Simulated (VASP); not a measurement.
# MnH2O2 (P-3m1) in VASP: single point with PBE

Aim: the single point of MnH2O2 with PBE.

Everything below comes from runs of VASP 6.6.1. Logs are shortened: lines on timing, memory, paths and dates and some standing lists are left out, and cuts for length are marked.

### 1 The crystal as given

Symmetry: P-3m1, No. 164, trigonal system. Conventional cell: a = 3.213 Å, b = 3.213 Å, c = 4.429 Å, α = 90.00°, β = 90.00°, γ = 120.00°. Around Mn (site symmetry -3m) lie 6 O at 2.11 Å. O (site symmetry 3m) has 1 H at 0.97 Å as nearest neighbours. H (site symmetry 3m) is surrounded by 1 O at 0.97 Å.

### 2 Single point, PBE

INCAR

```
SYSTEM = MnH2O2
  PREC = Accurate
  ENCUT = 520
  EDIFF = 1E-6
  ISMEAR = -1
  SIGMA = 0.1
  LREAL = .FALSE.
  LASPH = .TRUE.
  NELM = 100
  ALGO = Fast
  ISIF = 2
  LWAVE = .FALSE.
  LCHARG = .TRUE.
  GGA = PE
  LELF = .TRUE.
  LVHAR = .TRUE.
  NBANDS = 22
```

KPOINTS

```
regular mesh
0
G
  12 12 7
  0 0 0
```

POSCAR

```
MnH2O2
1.0
    3.2132670100      0.0000000000      0.0000000000
   -1.6066335100      2.7827683300      0.0000000000
    0.0000000000      0.0000000000      4.4293649900
Mn O H
1 2 2
Direct
    0.0000000000      0.0000000000      0.0000000000
    0.3333000000      0.6667000000      0.2260000000
    0.6667000000      0.3333000000      0.7740000000
    0.3333000000      0.6667000000      0.4460000000
    0.6667000000      0.3333000000      0.5540000000
```

Potentials or basis: VASP PAW PBE potentials, release 64 (Mn_pv, O, H).

The run is started by

```sh
> cat potpaw_PBE.64/Mn_pv/POTCAR potpaw_PBE.64/O/POTCAR potpaw_PBE.64/H/POTCAR > POTCAR
> mpirun -np 1 vasp_std > vasp.out
```

OUTCAR:

```text
SYSTEM = MnH2O2
   PREC = Accurate
   ENCUT = 520
   EDIFF = 1E-6
   ISMEAR = -1
   LREAL = .FALSE.
   LASPH = .TRUE.
   NELM = 100
   ISIF = 2
   GGA = PE

 ion  position               nearest neighbor table
   1  0.000  0.000  0.000-   2 2.11   3 2.11   2 2.11   3 2.11   3 2.11   2 2.11
   2  0.333  0.667  0.226-   4 0.97   1 2.11   1 2.11   1 2.11
   3  0.667  0.333  0.774-   5 0.97   1 2.11   1 2.11   1 2.11
   4  0.333  0.667  0.446-   2 0.97
   5  0.667  0.333  0.554-   3 0.97

  LATTYP: Found a hexagonal cell.
 ALAT       =     3.2132670100
 C/A-ratio  =     1.3784615397

  Lattice vectors:

 A1 = (   3.2132670100,   0.0000000000,   0.0000000000)
 A2 = (  -1.6066335100,   2.7827683300,   0.0000000000)
 A3 = (   0.0000000000,   0.0000000000,   4.4293649900)

Analysis of symmetry for initial positions (statically):
=====================================================================
 Subroutine PRICEL returns:
 Original cell was already a primitive cell.

 Routine SETGRP: Setting up the symmetry group for a
 hexagonal supercell.

 Subroutine GETGRP returns: Found  4 space group operations
 (whereof  4 operations were pure point group operations)
 out of a pool of 24 trial point group operations.

The static configuration has the point symmetry C_2h.

Analysis of symmetry for dynamics (positions and initial velocities):
=====================================================================
 Subroutine PRICEL returns:
 Original cell was already a primitive cell.

 Routine SETGRP: Setting up the symmetry group for a
 hexagonal supercell.

 Subroutine GETGRP returns: Found  4 space group operations
 (whereof  4 operations were pure point group operations)
 out of a pool of 24 trial point group operations.

The dynamic configuration has the point symmetry C_2h.

 Subroutine INISYM returns: Found  4 space group operations
 (whereof  4 operations are pure point group operations),
 and found     1 'primitive' translations

----------------------------------------------------------------------------------------
[... 86 lines left out ...]
   ions per type =               1   2   2
   NGX,Y,Z   is equivalent  to a cutoff of  12.42, 12.42, 13.51 a.u.
   NGXF,Y,Z  is equivalent  to a cutoff of  24.83, 24.83, 27.02 a.u.
 SYSTEM =  MnH2O2
   PREC   = accura    normal or accurate (medium, high low for compatibility)
   ISTART =      0    job   : 0-new  1-cont  2-samecut
   ICHARG =      2    charge: 1-file 2-atom 10-const
   ISPIN  =      1    spin polarized calculation?
   LNONCOLLINEAR =      F non collinear calculations
   LSORBIT =      F    spin-orbit coupling
   LASPH  =      T    aspherical Exc in radial PAW
   ENCUT  =  520.0 eV  38.22 Ry    6.18 a.u.   5.97  5.97  8.24*2*pi/ulx,y,z
   NELM   =    100;   NELMIN=  2; NELMDL= -5     # of ELM steps
   EDIFF  = 0.1E-05   stopping-criterion for ELM
[... 8 lines left out ...]
   TEBEG  =    0.0;   TEEND  =   0.0 temperature during run
   PSTRESS=    0.0 pullay stress
   NELECT =      27.0000    total number of electrons
   NUPDOWN=      -1.0000    fix difference up-down
   EMIN   =  10.00;   EMAX   =-10.00  energy-range for DOS
   EFERMI =   0.00;   METHOD = LEGACY
   ISMEAR =    -1;   SIGMA  =   0.10  broadening in eV -4-tet -1-fermi 0-gaus
   EFERMI_NEDOS =   21; number of points for ismear=-14 and -15
   IALGO  =     68    algorithm
   IMIX   =      4    mixing-type and parameters
     AMIX     =   0.40;   BMIX     =  1.00
     AMIX_MAG =   1.60;   BMIX_MAG =  1.00
  volume/ion in A,a.u.               =       7.92        53.46
  Fermi-wavevector in a.u.,A,eV,Ry     =   1.440813  2.722742 28.244910  2.075942
  Thomas-Fermi vector in A             =   2.559515
   LORBIT       =      0    0 simple, 1 ext, 2 COOP (PROOUT), +10 PAW based schemes
   GGA     = PE    functional components
   LHFCALC =     F    Hartree Fock is set to
   AEXX    =    0.0000 exact exchange contribution
   IVDW    =     0    specifies the selected vdW correction
   LEPSILON=     F    determine dielectric tensor
   LRPA    =     F    only Hartree local field effects (RPA)
 non-spin polarized calculation
 RMM-DIIS sequential band-by-band and
  energy-cutoff  :      520.00
  volume of cell :       39.61
 maximum number of plane-waves:      1092
   NGX = 11   NGY = 11   NGZ = 17

 number of electron      26.9999993 magnetization

 Free energy of the ion-electron system (eV)
  ---------------------------------------------------
  ext. energy  EPLUGINS =         0.00000000
  ---------------------------------------------------
  free energy    TOTEN  =       -29.40739284 eV

  energy without entropy =      -29.20548110  energy(sigma->0) =      -29.30643697

 E-fermi :   5.3055     XC(G=0): -10.7636

 val. band max:        5.3041240200   @ k =   0.2500   0.1667   0.2857
 cond. band min:       5.9472592226   @ k =   0.0000   0.2500   0.2857
 fundamental gap:      0.6431352026
 Fermi energy:         5.3054599716

 k-point     1 :       0.0000    0.0000    0.0000
  band No.  band energies     occupation
      1     -42.6752      2.00000
      2     -42.6751      2.00000
      3     -42.4734      2.00000
      4     -17.1635      2.00000
      5     -15.7105      2.00000
      6      -5.5863      2.00000
[... 589 lines left out ...]
     21      16.8361      0.00000
     22      17.7575      0.00000

 [... further k-points ...]

------------------------ aborting loop because EDIFF is reached ----------------------------------------

  FORCE on cell =-STRESS in cart. coord.  units (eV):
  Direction    XX          YY          ZZ          XY          YZ          ZX
  --------------------------------------------------------------------------------------
  -------------------------------------------------------------------------------------
  Total       -2.6906456     -2.6916719     -0.8183104     -0.0008930     -0.0010117      0.0017522
  in kB     -108.8433108   -108.8848275    -33.1026919     -0.0361257     -0.0409271      0.0708821
  external PRESSURE =     -83.6102767 kB  Pullay stress =       0.0000000 kB

 VOLUME and BASIS-vectors are now :
 -----------------------------------------------------------------------------
  energy-cutoff  :      520.00
  volume of cell :       39.61
      direct lattice vectors                 reciprocal lattice vectors
     3.213267010  0.000000000  0.000000000     0.311209743  0.179677193  0.000000000
    -1.606633510  2.782768330  0.000000000     0.000000000  0.359354384  0.000000000
     0.000000000  0.000000000  4.429364990     0.000000000  0.000000000  0.225765996

 POSITION                                       TOTAL-FORCE (eV/Angst)
 -----------------------------------------------------------------------------------
      0.00000      0.00000      0.00000         0.000000      0.000000      0.000000
     -0.00016      1.85527      1.00104         0.000838     -0.000484     -0.662653
      1.60679      0.92750      3.42833        -0.000838      0.000484      0.662653
     -0.00016      1.85527      1.97550         0.000239     -0.000138      0.084091
      1.60679      0.92750      2.45387        -0.000239      0.000138     -0.084091
 -----------------------------------------------------------------------------------
    total drift:                                0.000000      0.000000     -0.000000

  FREE ENERGIE OF THE ION-ELECTRON SYSTEM (eV)
  ---------------------------------------------------
  free  energy   TOTEN  =       -29.4073928372 eV

  energy  without entropy=      -29.2054810962  energy(sigma->0) =      -29.30643697
```

OSZICAR:

```text
N       E                     dE             d eps       ncg     rms          rms(c)
DAV:   1     0.252870287760E+03    0.25287E+03   -0.15015E+04 12188   0.132E+03
DAV:   2    -0.167218218940E+02   -0.26959E+03   -0.25596E+03 13498   0.383E+02
DAV:   3    -0.331426823398E+02   -0.16421E+02   -0.16194E+02 14342   0.102E+02
DAV:   4    -0.333211962335E+02   -0.17851E+00   -0.17840E+00 13070   0.117E+01
DAV:   5    -0.333231722411E+02   -0.19760E-02   -0.19760E-02 14384   0.123E+00    0.171E+01
RMM:   6    -0.318763532488E+02    0.14468E+01   -0.18367E+01 14325   0.320E+01    0.166E+01
RMM:   7    -0.294209695825E+02    0.24554E+01   -0.42218E+00 14025   0.151E+01    0.593E+00
RMM:   8    -0.293963054609E+02    0.24664E-01   -0.23147E-01 13825   0.282E+00    0.231E+00
RMM:   9    -0.294059207629E+02   -0.96153E-02   -0.22955E-02 14433   0.145E+00    0.604E-01
RMM:  10    -0.294068038792E+02   -0.88312E-03   -0.42745E-03 14934   0.662E-01    0.137E-01
RMM:  11    -0.294072606496E+02   -0.45677E-03   -0.95690E-04 14680   0.292E-01    0.785E-02
RMM:  12    -0.294073751542E+02   -0.11450E-03   -0.20658E-04 14026   0.113E-01    0.196E-02
RMM:  13    -0.294073918482E+02   -0.16694E-04   -0.29940E-05 14400   0.559E-02    0.765E-03
RMM:  14    -0.294073928372E+02   -0.98904E-06   -0.95069E-06 14583   0.249E-02
   1 F= -.29407393E+02 E0= -.29306437E+02  d E =-.201912E+00
```

stdout:

```text
POSCAR found type information on POSCAR MnO H
 POSCAR found :  3 types and       5 ions
 scaLAPACK will be used
 LDA part: xc-table for (Slater+PW92), standard interpolation
 POSCAR, INCAR and KPOINTS ok, starting setup
 FFT: planning ... GRIDC
 FFT: planning ... GRID_SOFT
 FFT: planning ... GRID
 WAVECAR not read
 entering main loop
WARNING in EDDRMM: call to ZHEGV failed, returncode =   8  4     22
```

Run time: 1.7 min. Hardware: 1 thread of Intel Xeon Platinum 8559C (Emerald Rapids), shared host; peak memory 0.32 GiB.

Results:

| Quantity | Value |
| --- | --- |
| Free energy | -29.4074 eV |
| Pressure | -8.4 GPa |
| Largest force | 0.663 eV/Å |
| Band gap on the k mesh | none (metal or under the smearing width) |

Forces in eV/Å, atoms in the order of the input:
```
Mn   0.000  0.000  0.000
O    0.001  0.000 -0.663
O   -0.001  0.000  0.663
H    0.000  0.000  0.084
H    0.000  0.000 -0.084
```

Stress tensor (GPa, compression positive):
```
-10.88   0.00   0.01
  0.00 -10.89   0.00
  0.01   0.00  -3.31
```

Levels at points of the mesh, in eV from the Fermi level:
```tsv
k point	band 12	band 13	band 14	band 15	band 16	band 17
(0.00, 0.00, 0.00)	-0.46	-0.45	-0.35	0.86	1.45	1.45
(0.50, 0.00, 0.00)	-0.96	-0.08	-0.02	1.08	1.59	4.65
(0.50, 0.50, 0.00)	-0.96	-0.08	-0.02	1.08	1.59	4.65
```

Caveat: an odd number of electrons without spin polarisation forces a metal; a magnetic or distorted state may lie lower; the run has no spin polarisation; semilocal functionals often make such compounds metallic where correlation or magnetic order opens a gap, which also shifts bond lengths. Spin polarisation is off, so any magnetic state and its effect on volume and gap are missing.
